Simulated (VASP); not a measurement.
## InPt under changes of volume

One of the cells (17.789 Å³/atom); the others are scaled copies at fixed shape and fractional positions:

```
Pt In
1.0
     1.54117    0.88980    4.32410
    -1.54117    0.88980    4.32410
     0.00000   -1.77960    4.32410
Pt In
1 1
Direct
  0.00000 0.00000 0.00000
  0.50000 0.50000 0.50000
```

The cell comes from a database or a generator and needn't be the stable form of this composition.

```yaml
Program: VASP 6.6.1
Functional: PBEsol
Potentials_or_basis: VASP PAW PBE potentials, release 64 (Pt, In_d)
Cutoff: 520 eV
k_mesh: 8 × 8 × 8
Occupations: fermi-dirac, width 0.05 eV
Spin: no spin polarisation
```

```tsv
volume (Å³/atom)	energy over the lowest point (meV/atom)	pressure (GPa)
17.078	15.11	7.0
17.434	3.61	3.2
17.789	0.00	-0.1
18.145	3.31	-3.0
18.501	?	?
```

What does the run at 18.501 Å³/atom give?

Energy over the lowest point 12.72 meV/atom; pressure -5.6 GPa.

Worked out: A Birch-Murnaghan fit of order 2 (a polynomial in V^(-2/3)) to the other rows has its minimum at 17.79 Å³/atom with B0 = V·E''(V) = 158 GPa at fixed shape and positions, which overstates the stiffness. It gives 13.05 meV/atom at 18.501 Å³/atom, against the run's 12.72, and -dE/dV = -5.7 GPa, against -5.6.

Energies are extrapolated to zero smearing.

Caveats: the PAW data sets were made with another functional, which shifts forces and pressure a little.

Run times: 5 timed runs behind this (PBEsol equation of state; inputs of 2 atoms) took 24 to 27 s of wall time each (median 26 s), on one MPI rank of Intel Xeon Platinum 8559C (Emerald Rapids). Launch command: `mpirun -np 1 vasp_std > vasp.out`. The hosts were shared with other jobs.
